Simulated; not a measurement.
# LaAg: convergence with ecutrho ratio

Input of the first run (ecutrho ratio 4); the others differ in this setting and in those tied to it:

Contents of input.yaml:

```yaml
crystal:
  lattice:
    - [3.80798897, 0.0, 0.0]
    - [0.0, 3.80798897, 0.0]
    - [0.0, 0.0, 3.81828074]
  atoms:
    - { symbol: La, position: [0.5, 0.5, 0.5] }
    - { symbol: Ag, position: [0.0, 0.0, 0.0] }
hamiltonian:
  xc: r2scan
  pseudopotentials: { kind: paw }
kpoints:
  mp_grid: { grid: [6, 6, 6] }
scf:
  occupations: { method: fermi_dirac, width: 0.05 }
output:
  forces: true
  stress: true
  eigenvalues: true
basis:
  ecutrho_ratio: 4
```

Potentials or basis: built-in PAW.

The run is started by

```console
$ dft run input.yaml --threads 2 --pin off --max-ram 5632MiB --backend cpu --events-out ev --progress --plain --runs-dir out
```

The cell comes from a database or a generator and needn't be the stable form of this composition.

Hardware: 2 threads of Intel(R) Xeon(R) Platinum 8259CL CPU @ 2.50GHz (Skylake/Cascade Lake), on a shared host.

```tsv
ecutrho ratio	energy less the tightest run, at zero smearing (meV/atom)	SCF cycles	CPU time (s)	peak memory (GiB)
4	0.00	8	6.5	0.54
5	0.00	8	7.1	0.56
6	0.00	8	7.6	0.63
8	0.00	8	8.3	0.7
10	0.00	8	10	0.86
12	0.00	8	12	1
```

Against the tightest run, the energy stays within 1 meV/atom from 4 on. The tightest run that finished is the yardstick and may itself not be fully converged.

Caveat, for the tightest run too: the magnetic or orbital state may not be the lowest. Spin-orbit coupling is left out, which matters for the levels of La.
